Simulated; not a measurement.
# How much do the gradients of Mg₅Rh₂ depend on the method?

Cell: a COD entry whose atoms were relaxed with PBE, the cell held.

Space group P6_3/mmc (No. 194); a = 8.5360, c = 8.0250 Å, γ = 120.00°.

```
site  Wyckoff  site symmetry       x       y       z
 Mg1       2a           -3m.  0.0000  0.0000  0.0000
 Mg3       6h            mm2  0.4593  0.9187  0.2500
 Mg9      12k            .m.  0.1917  0.3834  0.9371
Rh21       2d           -6m2  0.3333  0.6667  0.7500
Rh23       6h            mm2  0.1213  0.2426  0.2500
```

One atom of each set is listed.

First run. Method: Kohn–Sham DFT, PBE, plane waves and PAW, scalar-relativistic, 420 eV cutoff, Γ-centred 5×5×4 k-points, Fermi–Dirac smearing 0.05 eV.

| site | V_zz (10²¹ V/m²) | η |
| --- | --- | --- |
| Mg1 | -1.40 | 0.00 |
| Mg3 | -3.23 | 0.46 |
| Mg9 | -1.41 | 0.68 |
| Rh21 | -1.44 | 0.00 |
| Rh23 | -6.65 | 0.23 |

Second run. The same atoms and settings, except that the functional is r2SCAN and the cutoff is 500 eV.

(1) What does the second run give?

Answers

(1) 

```tsv
site	V_zz	η	change of V_zz
Mg1	-1.29	0.00	+0.11
Mg3	-3.29	0.44	-0.06
Mg9	-1.39	0.64	+0.02
Rh21	-1.09	0.00	+0.35
Rh23	-7.47	0.29	-0.82
```

The largest change of V_zz is on Rh23, from -6.65 to -7.47. In per cent, |V_zz| changes by +2 on Mg, +12 on Rh (all sites that start above 2).

The run finds no gap above 0.1 eV (a metal, or nearly one), so the gradients can move by 10 % or more with the k-mesh. Without spin–orbit coupling (the program notes it for Rh) the gradients can shift by some per cent, and by up to a factor of two, as the program warns. With these PAW files V_zz is typically within 2 to 3 % of all-electron values, but misses above 10 % occur on Rh.

Cost: of two timed runs behind this (inputs of 28 atoms), the shorter needed 2.3 min of wall time and the longer 3 min, on 4 threads of Arm Neoverse N1. Launch command: `dft run input.yaml --threads 4 --pin off --max-ram 8192MiB --backend cpu --events-out ev --progress --plain --runs-dir out`. The hosts were shared with other jobs. The program was a development build.
